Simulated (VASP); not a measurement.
# Ta2C (P-3m1) in VASP: notebook

Runs on Ta2C. Level: PBE. Tasks: single point.

Everything below comes from runs of VASP 6.6.1. Logs are shortened: lines on timing, memory, paths and dates and some standing lists are left out, and cuts for length are marked.

## 1. The structure

The structure is trigonal, space group P-3m1 (No. 164). The conventional cell has a = 3.106 Å, b = 3.106 Å, c = 4.946 Å, α = 90.00°, β = 90.00°, γ = 120.00°. Around Ta (site symmetry 3m) lie 3 C at 2.18 Å. Around C (site symmetry -3m) lie 6 Ta at 2.18 Å.

## 2. Single point, PBE

INCAR reads:

```
ADDGRID = F ; ALGO = Normal
EDIFF = 1E-6 ; ENCUT = 400
GGA = PE ; ISIF = 2
ISMEAR = 0 ; LASPH = T
LCHARG = F ; LREAL = F
LWAVE = F ; NELM = 100
PREC = Accurate ; SIGMA = 0.02
```

KPOINTS reads:

```
k-points
0
Gamma
  6 6 3
```

POSCAR reads:

```
Ta2C
1.0
    3.1059000000      0.0000000000      0.0000000000
   -1.5529500000      2.6897883016      0.0000000000
    0.0000000000      0.0000000000      4.9464000000
Ta C
2 1
Direct
    0.6666666667      0.3333333333      0.7479900000
    0.3333333333      0.6666666667      0.2520100000
    0.0000000000      0.0000000000      0.0000000000
```

Potentials or basis: VASP PAW PBE potentials, release 64 (Ta_pv, C).

On the command line:

```sh
$ cat potpaw_PBE.64/Ta_pv/POTCAR potpaw_PBE.64/C/POTCAR > POTCAR
$ mpirun -np 1 vasp_std > vasp.out
```

OUTCAR:

```text
EDIFF = 1E-6
   ENCUT = 400
   GGA = PE
   ISIF = 2
   ISMEAR = 0
   LASPH = T
   LREAL = F
   NELM = 100
   PREC = Accurate

 Found     17 irreducible k-points:

 Following reciprocal coordinates:
            Coordinates               Weight
  0.000000  0.000000  0.000000      1.000000
  0.166667  0.000000  0.000000      6.000000
  0.333333  0.000000  0.000000      6.000000
  0.500000  0.000000  0.000000      3.000000
  0.166667  0.166667  0.000000      6.000000
  0.333333  0.166667  0.000000     12.000000
   k-points           NKPTS =     17   k-points in BZ     NKDIM =     17   number of bands    NBANDS=     17
   number of dos      NEDOS =    301   number of ions     NIONS =      3
   total plane-waves  NPLWV =  12800
   dimension x,y,z NGX =    20 NGY =   20 NGZ =   32
   dimension x,y,z NGXF=    40 NGYF=   40 NGZF=   64
   ions per type =               2   1
   NGX,Y,Z   is equivalent  to a cutoff of  10.71, 10.71, 10.76 a.u.
   NGXF,Y,Z  is equivalent  to a cutoff of  21.41, 21.41, 21.51 a.u.
 SYSTEM =  unknown system
   PREC   = accura    normal or accurate (medium, high low for compatibility)
   ISTART =      0    job   : 0-new  1-cont  2-samecut
   ICHARG =      2    charge: 1-file 2-atom 10-const
   ISPIN  =      1    spin polarized calculation?
   LNONCOLLINEAR =      F non collinear calculations
   LSORBIT =      F    spin-orbit coupling
   LASPH  =      T    aspherical Exc in radial PAW
   ENCUT  =  400.0 eV  29.40 Ry    5.42 a.u.   5.06  5.06  8.07*2*pi/ulx,y,z
   NELM   =    100;   NELMIN=  2; NELMDL= -5     # of ELM steps
   EDIFF  = 0.1E-05   stopping-criterion for ELM
   LREAL  =      F    real-space projection
   EDIFFG = 0.1E-04   stopping-criterion for IOM
   NSW    =      0    number of steps for IOM
   IBRION =     -1    ionic relax: 0-MD 1-quasi-New 2-CG
   NFREE  =      0    steps in history (QN), initial steepest desc. (CG)
   ISIF   =      2    stress and relaxation
   ISYM   =      2    0-nonsym 1-usesym 2-fastsym
   POTIM  = 0.5000    time-step for ionic-motion
   TEBEG  =    0.0;   TEEND  =   0.0 temperature during run
   PSTRESS=    0.0 pullay stress
   NELECT =      26.0000    total number of electrons
   NUPDOWN=      -1.0000    fix difference up-down
   EMIN   =  10.00;   EMAX   =-10.00  energy-range for DOS
   EFERMI =   0.00;   METHOD = LEGACY
   ISMEAR =     0;   SIGMA  =   0.02  broadening in eV -4-tet -1-fermi 0-gaus
   EFERMI_NEDOS =   21; number of points for ismear=-14 and -15
   IALGO  =     38    algorithm
   IMIX   =      4    mixing-type and parameters
     AMIX     =   0.40;   BMIX     =  1.00
     AMIX_MAG =   1.60;   BMIX_MAG =  1.00
  volume/ion in A,a.u.               =      13.77        92.95
  Fermi-wavevector in a.u.,A,eV,Ry     =   1.402817  2.650940 26.774843  1.967895
  Thomas-Fermi vector in A             =   2.525541
   LORBIT       =      0    0 simple, 1 ext, 2 COOP (PROOUT), +10 PAW based schemes
   GGA     = PE    functional components
   LHFCALC =     F    Hartree Fock is set to
   AEXX    =    0.0000 exact exchange contribution
   IVDW    =     0    specifies the selected vdW correction
   LEPSILON=     F    determine dielectric tensor
   LRPA    =     F    only Hartree local field effects (RPA)
 non-spin polarized calculation
 Gauss-broadening in eV      SIGMA  =   0.02
  energy-cutoff  :      400.00
  volume of cell :       41.32
 maximum number of plane-waves:       762
   NGX = 11   NGY = 11   NGZ = 17

 number of electron      26.0000004 magnetization

 Free energy of the ion-electron system (eV)
  ---------------------------------------------------
  ext. energy  EPLUGINS =         0.00000000
  ---------------------------------------------------
  free energy    TOTEN  =       -34.67833505 eV

  energy without entropy =      -34.67833376  energy(sigma->0) =      -34.67833441

 E-fermi :   6.5021     XC(G=0): -12.7664

 val. band max:        6.4513963369   @ k =   0.0000   0.0000   0.3333
 cond. band min:       6.5474431009   @ k =   0.0000   0.0000   0.0000
 fundamental gap:      0.0960467640
 Fermi energy:         6.5021028355

 k-point     1 :       0.0000    0.0000    0.0000
  band No.  band energies     occupation
      1     -28.2973      2.00000
      2     -27.6143      2.00000
      3     -27.6143      2.00000
      4     -27.5039      2.00000
      5     -27.5039      2.00000
      6     -27.4290      2.00000
[... 9 lines left out ...]
     16       7.6928      0.00000
     17       8.9601      0.00000

 k-point     2 :       0.1667    0.0000    0.0000
  band No.  band energies     occupation
      1     -28.2256      2.00000
      2     -27.7669      2.00000
      3     -27.6661      2.00000
      4     -27.6513      2.00000
      5     -27.5206      2.00000
      6     -27.4580      2.00000
[... 9 lines left out ...]
     16       7.8413      0.00000
     17       9.7108      0.00000

 k-point     3 :       0.3333    0.0000    0.0000
  band No.  band energies     occupation
      1     -28.0857      2.00000
      2     -28.0355      2.00000
      3     -27.9246      2.00000
      4     -27.7594      2.00000
      5     -27.5625      2.00000
      6     -27.5472      2.00000
[... 9 lines left out ...]
     16       9.8087      0.00000
     17      10.5360      0.00000

 k-point     4 :       0.5000    0.0000    0.0000
  band No.  band energies     occupation
      1     -28.2202      2.00000
      2     -28.0594      2.00000
      3     -27.9150      2.00000
      4     -27.8033      2.00000
      5     -27.6334      2.00000
      6     -27.5855      2.00000
[... 9 lines left out ...]
     16      11.1744      0.00000
     17      11.5934      0.00000

 k-point     5 :       0.1667    0.1667    0.0000
  band No.  band energies     occupation
      1     -28.1036      2.00000
      2     -27.9189      2.00000
      3     -27.9188      2.00000
      4     -27.7038      2.00000
      5     -27.6006      2.00000
      6     -27.5181      2.00000
[... 9 lines left out ...]
     16       9.6494      0.00000
     17      10.2143      0.00000

 k-point     6 :       0.3333    0.1667    0.0000
  band No.  band energies     occupation
      1     -28.1482      2.00000
      2     -28.0102      2.00000
      3     -27.9159      2.00000
      4     -27.8454      2.00000
      5     -27.6760      2.00000
      6     -27.6307      2.00000
[... 9 lines left out ...]
     16      10.4896      0.00000
     17      11.1405      0.00000

 [... further k-points ...]

------------------------ aborting loop because EDIFF is reached ----------------------------------------

  FORCE on cell =-STRESS in cart. coord.  units (eV):
  Direction    XX          YY          ZZ          XY          YZ          ZX
  --------------------------------------------------------------------------------------
  -------------------------------------------------------------------------------------
  Total        1.1409674      1.1409674      0.5982447      0.0000000      0.0000000      0.0000000
  in kB       44.2373394     44.2373394     23.1950142      0.0000000      0.0000000      0.0000000
  external PRESSURE =      37.2232310 kB  Pullay stress =       0.0000000 kB

 VOLUME and BASIS-vectors are now :
 -----------------------------------------------------------------------------
  energy-cutoff  :      400.00
  volume of cell :       41.32
      direct lattice vectors                 reciprocal lattice vectors
     3.105900000  0.000000000  0.000000000     0.321967868  0.185888235  0.000000000
    -1.552950000  2.689788302  0.000000000     0.000000000  0.371776470  0.000000000
     0.000000000  0.000000000  4.946400000     0.000000000  0.000000000  0.202167233

 POSITION                                       TOTAL-FORCE (eV/Angst)
 -----------------------------------------------------------------------------------
      1.55295      0.89660      3.69986         0.000000      0.000000     -0.462988
     -0.00000      1.79319      1.24654         0.000000      0.000000      0.462988
      0.00000      0.00000      0.00000        -0.000000      0.000000      0.000000
 -----------------------------------------------------------------------------------
    total drift:                                0.000000     -0.000000      0.000000

  FREE ENERGIE OF THE ION-ELECTRON SYSTEM (eV)
  ---------------------------------------------------
  free  energy   TOTEN  =       -34.6783350494 eV

  energy  without entropy=      -34.6783337617  energy(sigma->0) =      -34.67833441
```

OSZICAR:

```text
N       E                     dE             d eps       ncg     rms          rms(c)
DAV:   1     0.172066067979E+03    0.17207E+03   -0.13350E+04   578   0.132E+03
DAV:   2    -0.333461742979E+02   -0.20541E+03   -0.20357E+03   720   0.378E+02
DAV:   3    -0.387064496620E+02   -0.53603E+01   -0.53127E+01   772   0.587E+01
DAV:   4    -0.387445871365E+02   -0.38137E-01   -0.37913E-01   716   0.520E+00
DAV:   5    -0.387450598056E+02   -0.47267E-03   -0.46998E-03   839   0.476E-01    0.279E+01
DAV:   6    -0.349186849333E+02    0.38264E+01   -0.25019E+01   666   0.286E+01    0.121E+01
DAV:   7    -0.347182465499E+02    0.20044E+00   -0.14740E+00   668   0.823E+00    0.574E+00
DAV:   8    -0.346820429021E+02    0.36204E-01   -0.16908E-01   715   0.329E+00    0.540E-01
DAV:   9    -0.346786313123E+02    0.34116E-02   -0.29260E-02   760   0.106E+00    0.181E-01
DAV:  10    -0.346784422891E+02    0.18902E-03   -0.55609E-03   725   0.551E-01    0.770E-02
DAV:  11    -0.346783355486E+02    0.10674E-03   -0.83313E-04   714   0.168E-01    0.287E-02
DAV:  12    -0.346783357822E+02   -0.23364E-06   -0.33089E-05   718   0.468E-02    0.595E-03
DAV:  13    -0.346783350494E+02    0.73283E-06   -0.24411E-06   638   0.129E-02
   1 F= -.34678335E+02 E0= -.34678334E+02  d E =-.128770E-05
```

It took 12 s on 1 thread of AMD EPYC 7R43 (Zen 3), shared host; peak memory 0.1 GiB.

The run converged, but some of its settings lie outside the range that counts as converged, so its numbers aren't taken as properties of the crystal.

What came out:

```yaml
Free_energy: -34.6783 eV
Largest_force: 0.463 eV/Å
Band_gap_on_the_k_mesh: none (metal or under the smearing width)
```

Caveat: the k mesh is coarse (spacing up to 0.42 Å⁻¹), so the values aren't converged; the cutoff is under 1.25 times the usual one of these potentials, so pressure, stress and relaxed cells hold a basis-set (Pulay) error.

## 3. Single point, PBE

INCAR is that of step 2.

KPOINTS is that of step 2.

POSCAR reads:

```
Ta2C
1.0
    3.1059000000      0.0000000000      0.0000000000
   -1.5529500000      2.6897883016      0.0000000000
    0.0000000000      0.0000000000      4.9464000000
Ta C
2 1
Direct
    0.6659420000      0.3523270000      0.7516750000
    0.3368170000      0.6397360000      0.2413060000
    0.0096560000      0.0175360000      0.0013920000
```

Potentials or basis: VASP PAW PBE potentials, release 64 (Ta_pv, C).

On the command line:

```sh
$ cat potpaw_PBE.64/Ta_pv/POTCAR potpaw_PBE.64/C/POTCAR > POTCAR
$ mpirun -np 1 vasp_std > vasp.out
```

Wall time 27 s (1 thread of AMD EPYC 7R43 (Zen 3), shared host); peak memory 0.11 GiB.

These settings aren't checked as converged: the numbers below hold their error.

Results:

```
Free energy            : -34.4900 eV
Largest force          : 2.522 eV/Å
Band gap on the k mesh : none (metal or under the smearing width)
```

Caveat: the k mesh is coarse (spacing up to 0.42 Å⁻¹), so the values aren't converged; the cutoff is under 1.25 times the usual one of these potentials, so pressure, stress and relaxed cells hold a basis-set (Pulay) error.

## 4. Single point, PBE

INCAR, as its differences from that of step 3:

```diff
@@ -6,2 +6,2 @@
 LWAVE = F ; NELM = 100
-PREC = Accurate ; SIGMA = 0.02
+PREC = Low ; SIGMA = 0.15
```

KPOINTS is that of step 3.

POSCAR reads:

```
Ta2C
1.0
    3.1059000000      0.0000000000      0.0000000000
   -1.5529500000      2.6897883016      0.0000000000
    0.0000000000      0.0000000000      4.9464000000
Ta C
2 1
Direct
    0.6666666667      0.3333333333      0.7479900000
    0.3333333333      0.6666666667      0.2520100000
    0.0000000000      0.0000000000      0.0000000000
```

Potentials or basis: VASP PAW PBE potentials, release 64 (Ta_pv, C).

On the command line:

```sh
$ cat potpaw_PBE.64/Ta_pv/POTCAR potpaw_PBE.64/C/POTCAR > POTCAR
$ mpirun -np 1 vasp_std > vasp.out
```

OUTCAR:

```text
EDIFF = 1E-6
   ENCUT = 400
   GGA = PE
   ISIF = 2
   ISMEAR = 0
   LASPH = T
   LREAL = F
   NELM = 100
   PREC = Low

 Found     17 irreducible k-points:

 Following reciprocal coordinates:
            Coordinates               Weight
  0.000000  0.000000  0.000000      1.000000
  0.166667  0.000000  0.000000      6.000000
  0.333333  0.000000  0.000000      6.000000
[... 199 lines left out ...]
------------------------ aborting loop because EDIFF is reached ----------------------------------------

  FORCE on cell =-STRESS in cart. coord.  units (eV):
  Direction    XX          YY          ZZ          XY          YZ          ZX
  --------------------------------------------------------------------------------------
  -------------------------------------------------------------------------------------
  Total        1.0731718      1.0731718      0.7564489      0.0000000      0.0000000      0.0000000
  in kB       41.6087863     41.6087863     29.3288717      0.0000000      0.0000000      0.0000000
  external PRESSURE =      37.5154814 kB  Pullay stress =       0.0000000 kB

 VOLUME and BASIS-vectors are now :
 -----------------------------------------------------------------------------
  energy-cutoff  :      400.00
  volume of cell :       41.32
      direct lattice vectors                 reciprocal lattice vectors
     3.105900000  0.000000000  0.000000000     0.321967868  0.185888235  0.000000000
    -1.552950000  2.689788302  0.000000000     0.000000000  0.371776470  0.000000000
     0.000000000  0.000000000  4.946400000     0.000000000  0.000000000  0.202167233

 POSITION                                       TOTAL-FORCE (eV/Angst)
 -----------------------------------------------------------------------------------
      1.55295      0.89660      3.69986         0.000000     -0.000000     -0.458512
     -0.00000      1.79319      1.24654        -0.000000      0.000000      0.458512
      0.00000      0.00000      0.00000        -0.000000      0.000000      0.000000
 -----------------------------------------------------------------------------------
    total drift:                               -0.000000      0.000000      0.000000

  FREE ENERGIE OF THE ION-ELECTRON SYSTEM (eV)
  ---------------------------------------------------
  free  energy   TOTEN  =       -34.6813721472 eV

  energy  without entropy=      -34.6761134092  energy(sigma->0) =      -34.67874278
```

OSZICAR:

```text
N       E                     dE             d eps       ncg     rms          rms(c)
DAV:   1     0.172059577080E+03    0.17206E+03   -0.13350E+04   578   0.132E+03
DAV:   2    -0.333647796849E+02   -0.20542E+03   -0.20352E+03   720   0.378E+02
DAV:   3    -0.387167773421E+02   -0.53520E+01   -0.53149E+01   772   0.587E+01
DAV:   4    -0.387548347890E+02   -0.38057E-01   -0.37939E-01   716   0.520E+00
DAV:   5    -0.387552834981E+02   -0.44871E-03   -0.44793E-03   839   0.475E-01    0.279E+01
DAV:   6    -0.349218468074E+02    0.38334E+01   -0.25085E+01   666   0.287E+01    0.120E+01
DAV:   7    -0.347213429490E+02    0.20050E+00   -0.14789E+00   668   0.823E+00    0.575E+00
DAV:   8    -0.346850889231E+02    0.36254E-01   -0.16921E-01   715   0.330E+00    0.541E-01
DAV:   9    -0.346816688468E+02    0.34201E-02   -0.29344E-02   752   0.106E+00    0.181E-01
DAV:  10    -0.346814811400E+02    0.18771E-03   -0.55910E-03   726   0.552E-01    0.771E-02
DAV:  11    -0.346813726865E+02    0.10845E-03   -0.83790E-04   721   0.168E-01    0.285E-02
DAV:  12    -0.346813729182E+02   -0.23173E-06   -0.32939E-05   719   0.468E-02    0.599E-03
DAV:  13    -0.346813721472E+02    0.77105E-06   -0.24159E-06   629   0.129E-02
   1 F= -.34681372E+02 E0= -.34678743E+02  d E =-.525874E-02
```

stdout:

```text
POSCAR found type information on POSCAR TaC
 POSCAR found :  2 types and       3 ions
 scaLAPACK will be used
 LDA part: xc-table for (Slater+PW92), standard interpolation
 POSCAR, INCAR and KPOINTS ok, starting setup
 FFT: planning ... GRIDC
 FFT: planning ... GRID_SOFT
 FFT: planning ... GRID
 WAVECAR not read
 entering main loop
```

Wall time 7.9 s (1 thread of AMD EPYC 7R43 (Zen 3), shared host); peak memory 0.07 GiB.

These settings aren't checked as converged: the numbers below hold their error.

Results:

| Quantity | Value |
| --- | --- |
| Free energy | -34.6814 eV |
| Largest force | 0.459 eV/Å |
| Band gap on the k mesh | none (metal or under the smearing width) |

Caveat: the k mesh is coarse (spacing up to 0.42 Å⁻¹), so the values aren't converged; the cutoff is under 1.25 times the usual one of these potentials, so pressure, stress and relaxed cells hold a basis-set (Pulay) error.

## 5. Single point, PBE

INCAR is that of step 4.

KPOINTS is that of step 4.

POSCAR reads:

```
Ta2C
1.0
    3.1059000000      0.0000000000      0.0000000000
   -1.5529500000      2.6897883016      0.0000000000
    0.0000000000      0.0000000000      4.9464000000
Ta C
2 1
Direct
    0.6659420000      0.3523270000      0.7516750000
    0.3368170000      0.6397360000      0.2413060000
    0.0096560000      0.0175360000      0.0013920000
```

On the command line:

```sh
$ cat potpaw_PBE.64/Ta_pv/POTCAR potpaw_PBE.64/C/POTCAR > POTCAR
$ mpirun -np 1 vasp_std > vasp.out
```

Run time: 18 s. Hardware: 1 thread of AMD EPYC 7R43 (Zen 3), shared host; peak memory 0.09 GiB.

The run converged, but some of its settings lie outside the range that counts as converged, so its numbers aren't taken as properties of the crystal.

What came out:

| Property | Result |
| --- | --- |
| Free energy | -34.4956 eV |
| Largest force | 2.522 eV/Å |
| Band gap on the k mesh | none (metal or under the smearing width) |

Caveat: the k mesh is coarse (spacing up to 0.42 Å⁻¹), so the values aren't converged; the cutoff is under 1.25 times the usual one of these potentials, so pressure, stress and relaxed cells hold a basis-set (Pulay) error.
